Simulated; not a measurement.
**TaCuN2: the effect of target pressure**

Crystal: TaCuN2.

```
CELL_PARAMETERS angstrom
1.56800 0.90529 5.81267
-1.56800 0.90529 5.81267
0.00000 -1.81057 5.81267
ATOMIC_POSITIONS crystal
Ta 0.50000 0.50000 0.50000
Cu 0.00000 0.00000 0.00000
N 0.88100 0.88100 0.88100
N 0.11900 0.11900 0.11900
```

Alike in all runs:

| Quantity | Value |
| --- | --- |
| Program | unnamed code |
| Task | relaxation of cell and atoms |
| Functional | PBEsol |
| Potentials or basis | built-in PAW |
| Cutoff | 420 eV (not typed: the program's choice for these potentials) |
| k mesh | 10 × 10 × 10 |
| Occupations | fermi-dirac, width 0.05 eV |
| Spin | no spin polarisation |

Each run relaxes the cell or the atoms first.

```tsv
target pressure	relaxed volume (Å³/atom)	gap on the mesh (eV)
0 GPa	12.20	0.37
2 GPa	12.09	0.35
5 GPa	11.93	0.32
10 GPa	11.69	0.27
20 GPa	?	?
30 GPa	10.91	0.05
```

What does the run with target pressure 20 GPa give?

Relaxed volume 11.27 Å³/atom; gap on the mesh 0.16 eV.

Worked out: In Murnaghan's law V^(-B') rises as a straight line in P. The other rows fit best with B' = 3.8, V0 = 12.20 Å³/atom and B0 = 215 GPa, which gives 11.27 Å³/atom at 20 GPa, against the run's 11.27. A straight line through the other rows of the gap on the mesh, of slope -0.0107 eV per GPa, gives 0.16 eV, against the run's 0.16.

Caveats: the plane-wave basis is chosen anew once the cell has moved, so the energies of steps on either side of that aren't comparable; spin-orbit coupling is left out, which moves the levels of the heavy elements; the PAW data sets come from PBE, with cores solved anew for the run's functional, which leaves a small shift of forces and pressure.

A k mesh can miss the band edges.

Time and hardware: 6 timed runs behind this (PBEsol cell relaxation; inputs of 4 atoms) needed 41 to 48 s of wall time each (median 42 s), on 2 threads of Arm Neoverse V1. Launch command: `dft run input.yaml --threads 2 --pin off --max-ram 5632MiB --backend cpu --events-out ev --progress --plain --runs-dir out`. The hosts were shared with other jobs. The program was a development build.
